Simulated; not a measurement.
Here is a calculation.

File input.yaml:

```yaml
crystal:
  lattice:
    - [3.71, 0.0, 0.0]
    - [0.0, 3.71, 0.0]
    - [0.0, 0.0, 3.71]
  atoms:
    - { symbol: Pt, position: [0.0, 0.0, 0.0] }
    - { symbol: Cu, position: [0.5, 0.5, 0.0] }
    - { symbol: Cu, position: [0.5, 0.0, 0.5] }
    - { symbol: Cu, position: [0.0, 0.5, 0.5] }
kpoints:
  mp_grid: { grid: [5, 5, 5] }
  band_path:
    path:
      - [0.0, 0.0, 0.0]
      - [0.0, 0.5, 0.0]
      - [0.5, 0.5, 0.0]
      - [0.0, 0.0, 0.0]
      - [0.5, 0.5, 0.5]
      - [0.0, 0.5, 0.0]
    npoints: 8
scf:
  occupations: { method: fermi_dirac, width: 0.05 }
hamiltonian:
  xc: pbesol
  pseudopotentials: { kind: all_electron, lapw: { basis_error: 0.002 } }
magnetization:
  noncollinear: true
  spin_orbit: true
output:
  forces: true
  stress: true
  eigenvalues: true
```

Potentials or basis: all-electron LAPW, relativistic spinors.

Run with:

```console
$ dft run input.yaml --threads 2 --pin off --max-ram 8192MiB --backend cpu --events-out ev --progress --plain --runs-dir out
```

Question: Estimate the pressure.

Answer: -6.3 GPa.

Question: Predict the band gap along the path.

Answer: None (metal or under the smearing width).

Levels at the corners of the path, in eV from the Fermi level:
| point | band 98 | band 99 | band 100 | band 101 | band 102 | band 103 |
| --- | --- | --- | --- | --- | --- | --- |
| Γ | 0.14 | 1.25 | 1.25 | 1.86 | 1.86 | 1.86 |
| X | -1.11 | -0.19 | -0.19 | 6.04 | 6.04 | 6.80 |
| M | -0.23 | -0.11 | -0.11 | 0.74 | 0.74 | 1.71 |
| Γ | 0.14 | 1.25 | 1.25 | 1.86 | 1.86 | 1.86 |
| R | -0.44 | -0.44 | -0.44 | -0.32 | -0.32 | -0.32 |
| X | -1.11 | -0.19 | -0.19 | 6.04 | 6.04 | 6.80 |

Caveat: the k mesh is thin for a metal, which can move the energy by tens of meV per atom.

The PBEsol band structure with spin-orbit coupling behind this (4 atoms in its input) needed 1.8 min (wall time) on 2 threads of Arm Neoverse V2, with a peak memory of 0.82 GiB. The host was shared with other jobs. The program was a development build.
